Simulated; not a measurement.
## Epitaxial strain in GaAs: moduli and critical thickness

All numbers below come from DFT PBE, scalar-relativistic, plane waves, PAW. (420 eV cutoff, 12×12×6 k-mesh, Gaussian smearing of 0.02 eV, no spin polarisation)

Reference structure (relaxed):

```
Ga As
1.0
     4.04920    0.00000    0.00000
    -2.02460    3.50671    0.00000
     0.00000    0.00000    6.67298
Ga As
2 2
Cartesian
  0.0000 2.3378 6.6724
  2.0246 1.1689 3.3359
  0.0000 2.3378 2.4963
  2.0246 1.1689 5.8328
```

The a-b plane is strained alike in both directions, as on a substrate, while c and the atoms relax within the symmetry that the strain leaves. Stress is positive in compression; energies are free energies at the smearing used, per atom.

| strain (%) | c (Å) | σ in plane (GPa) | ΔE (meV/atom) |
| --- | --- | --- | --- |
| -4.5 | 6.7904 | 8.10 | 50.00 |
| -3.0 | 6.7495 | 5.09 | 21.54 |
| -1.5 | 6.7108 | 2.41 | 5.24 |
| +0.0 | 6.6730 | 0.03 | 0.00 |
| +1.5 | 6.6444 | -2.09 | 4.71 |
| +3.0 | 6.6144 | -3.87 | 18.19 |
| +4.5 | 6.5846 | -5.39 | 39.40 |

Q: Get the biaxial modulus twice, from the stresses and from the energies of the innermost pair.

A: From stress: M = −Δσ/Δε = (2.41 − (-2.09)) / 0.030 = 150 GPa. Two in-plane directions each store σε/2, so the energy density is Mε²: M = (mean ΔE)/(V ε²) = 4.97 meV / (23.688 Å³ × 0.015²) × 0.16022 GPa Å³/meV = 150 GPa. The two agree.

Q: How well does Mε², with M from the stresses, predict the outermost points?

A: 44.8 meV predicted against 50.0 computed at -4.5 %; 44.8 meV predicted against 39.4 computed at +4.5 %. Compression costs more than stretching, the usual sign of bonds that stiffen as they shorten.

Q: How does c respond, and up to what thickness can a film with 1 % or 2 % misfit stay coherent on a thick substrate?

A: c answers with ε_c = −0.33 ε. In an isotropic solid that ratio is 2ν/(1 − ν), so ν = r/(2 + r) = 0.14. A film of thickness h stores Mε²h per area, 15.0 mJ/m² per nm at 1 %. The Matthews–Blakeslee balance for pure edge misfit dislocations, h = b/(8πf(1 + ν)) × (ln(h/b) + 1), with b taken as the in-plane vector a = 4.05 Å, solved by iteration, gives 4.9 nm at f = 1 % and 1.7 nm at 2 %. This is an isotropic estimate in which the moduli cancel; the real Burgers vector, glide system, anisotropy and slow kinetics can shift it by a factor of a few, mostly upward.

This wurtzite form isn't the usual stable structure of the compound.

Cost: 7 runs of about 10 core-minutes in all, on Intel Xeon Platinum 8488C (Sapphire Rapids) (shared hosts).